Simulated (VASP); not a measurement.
# DyS under changes of volume

One of the cells (21.251 Å³/atom); the others are scaled copies at fixed shape and fractional positions:

```
Dy S
1.0
     0.00000    2.76989    2.76989
     2.76989    0.00000    2.76989
     2.76989    2.76989    0.00000
Dy S
1 1
Direct
  0.00000 0.00000 0.00000
  0.50000 0.50000 0.50000
```

The cell comes from a database or a generator and needn't be the stable form of this composition.

```yaml
Program: VASP 6.6.1
Functional: PBE
Potentials_or_basis: VASP PAW PBE potentials, release 64 (Dy, S)
Cutoff: 520 eV
k_mesh: 8 × 8 × 8
Occupations: fermi-dirac, width 0.05 eV
Spin: collinear spin, ferromagnetic start
Starting_moments: "[5.0, 0.0] μB"
```

```csv
volume (Å³/atom),energy over the lowest point (meV/atom),pressure (GPa),moment (μB per cell)
19.585,86.61,11.4,4.44
20.001,59.76,9.1,4.43
20.418,?,?,?
21.251,10.88,3.5,4.41
21.668,3.53,1.9,4.41
22.085,0.00,0.6,4.40
```

Q: What does the run at 20.418 Å³/atom give?

A: Energy over the lowest point 38.51 meV/atom; pressure 7.0 GPa; moment 4.42 μB per cell.

Worked out: A Birch-Murnaghan fit of order 3 (a polynomial in V^(-2/3)) to the other rows has its minimum at 22.31 Å³/atom, just outside them, with B0 = V·E''(V) = 67 GPa and B' = 4.2. It gives 38.51 meV/atom at 20.418 Å³/atom, against the run's 38.51, and -dE/dV = 7.2 GPa, against 7.0. A straight line through the other rows of the moment, of slope -0.015 μB per Å³/atom, gives 4.43 μB, against the run's 4.42.

Energies are extrapolated to zero smearing.

Caveats: the magnetic or orbital state may not be the lowest; without U or exact exchange the f levels are misplaced, which can close gaps and shift moments and volumes.

Timing: 6 timed runs behind this (PBE equation of state; inputs of 2 atoms) took 2.1 to 3.6 min of wall time each (median 2.3 min), on one MPI rank of Intel Xeon Platinum 8488C (Sapphire Rapids). Launch command: `mpirun -np 1 vasp_std > vasp.out`. The hosts were shared, so the times are rough.
